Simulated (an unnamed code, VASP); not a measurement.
**CuAu3 in VASP and in the unnamed code**

INCAR

```
PREC = Accurate
ENCUT = 520
EDIFF = 1E-7
ISMEAR = -1
SIGMA = 0.05
LREAL = False
LASPH = True
NELM = 60
ALGO = Normal
ISIF = 2
LWAVE = False
LCHARG = False
GGA = PE
NBANDS = 30
```

Contents of KPOINTS:

```
Automatic mesh
0
Gamma
  7 7 7
```

The input POSCAR:

```
CuAu3
1.0
    3.9532877857      0.0000000000      0.0000000000
    0.0000000000      3.9532877857      0.0000000000
    0.0000000000      0.0000000000      3.9532877857
Au Cu
3 1
Direct
    0.5000000000      0.5000000000      0.0000000000
    0.5000000000      0.0000000000      0.5000000000
    0.0000000000      0.5000000000      0.5000000000
    0.0000000000      0.0000000000      0.0000000000
```

The input input.yaml:

```yaml
crystal:
  lattice:
    - [3.9532877857, 0.0, 0.0]
    - [0.0, 3.9532877857, 0.0]
    - [0.0, 0.0, 3.9532877857]
  atoms:
    - { symbol: Au, position: [0.5, 0.5, 0.0] }
    - { symbol: Au, position: [0.5, 0.0, 0.5] }
    - { symbol: Au, position: [0.0, 0.5, 0.5] }
    - { symbol: Cu, position: [0.0, 0.0, 0.0] }
hamiltonian:
  xc: pbe
  pseudopotentials: { kind: paw }
kpoints:
  mp_grid: { grid: [7, 7, 7] }
scf:
  occupations: { method: fermi_dirac, width: 0.05 }
output:
  forces: true
  stress: true
  eigenvalues: true
  write_density: true
  write_potential: true
  elf: true
  volumetric_format: npy
```

Change from the starting cell: volume scaled by 0.98.

Alike in both runs: task single point; functional PBE; k mesh 7 × 7 × 7; occupations fermi-dirac, width 0.05 eV; no spin polarisation.

|  | VASP | unnamed code |
| --- | --- | --- |
| version | VASP 6.6.1 | unnamed code |
| potentials or method | VASP PAW PBE potentials, release 64 (Au, Cu) | unnamed-code PAW |
| plane-wave cutoff (eV) | 520 | 420 |
| valence electrons in the cell | 44 | 76 |

```csv
,VASP,unnamed code,unnamed code less VASP
gap on the k mesh at the Fermi level (eV),none,none,-
pressure (GPa),11.5,11.7,+0.23
```

A gap of «none» marks a metal or a gap that the smearing closes. With one functional, cell and mesh, what is left measures potentials, basis and numerics. The two sets of potentials don't hold the same shells in valence.

Spin-orbit coupling is left out, which matters for the levels of Au.

Cost of the runs:

- unnamed code: 1.8 s of wall time on 2 threads of an Arm Neoverse V2, started by `dft run input.yaml --threads 2 --pin off --max-ram 5120MiB --backend cpu --events-out ev --progress --plain --runs-dir out`.

Each time is that of a single run on a host shared with other jobs, which can slow it. A run may also have computed things that aren't shown. The unnamed code was a development build. These times show the scale of the cost.
